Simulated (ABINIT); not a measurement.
ZrO2:

```xyz
3
Lattice="0.0000 2.5451 2.5451 2.5451 0.0000 2.5451 2.5451 2.5451 0.0000" Properties=species:S:1:pos:R:3 pbc="T T T"
Zr    0.0000    0.0000    0.0000
O     3.8176    3.8176    3.8176
O     1.2725    1.2725    1.2725
```

Measurements of this composition are mostly on another form, of space group No. 14.

| Quantity | Value |
| --- | --- |
| Program | ABINIT 10.8.3 (patched build) |
| Task | single point |
| Functional | PBE |
| Potentials or basis | JTH PAW PBE v2.0 |
| Cutoff | 626 eV |
| k mesh | 9 × 9 × 9 |
| Occupations | fermi-dirac, width 0.05 eV |
| Spin | no spin polarisation |

On this cell: pressure 3.1 GPa; largest force zero by symmetry; band gap on the k mesh 3.40 eV, indirect (least direct gap 3.89 eV).

The same run follows on a disturbed copy (atoms moved at random, drawn with an rms of 0.05 Å):

```
CELL_PARAMETERS angstrom
0.00000 2.54507 2.54507
2.54507 0.00000 2.54507
2.54507 2.54507 0.00000
ATOMIC_POSITIONS crystal
Zr 0.98815 0.99609 0.01853
O 0.75562 0.75533 0.73416
O 0.25432 0.26090 0.23340
```

Q: What does the disturbed cell give?

A: The energy moves by +9.4 meV/atom; pressure 4.2 GPa; largest force 0.546 eV/Å; band gap on the k mesh 3.48 eV, indirect (least direct gap 3.92 eV).

Forces on the atoms (eV/Å):
```
Zr  -0.287 -0.248  0.393
O    0.325  0.159 -0.148
O   -0.038  0.089 -0.244
```

Stress tensor (GPa, compression positive):
```
 4.21  0.05 -0.46
 0.05  4.21 -0.90
-0.46 -0.90  4.18
```

Caveats: an odd mesh through Γ misses points on the zone boundary, where band edges often lie.

Timing: of two timed runs behind this (PBE single point; inputs of 3 atoms), the shorter needed 22 s of wall time and the longer 3.4 min, on one thread of Arm Neoverse V2. Launch command: `abinit run.abi > log 2>&1`. The hosts were shared, so the times are rough.
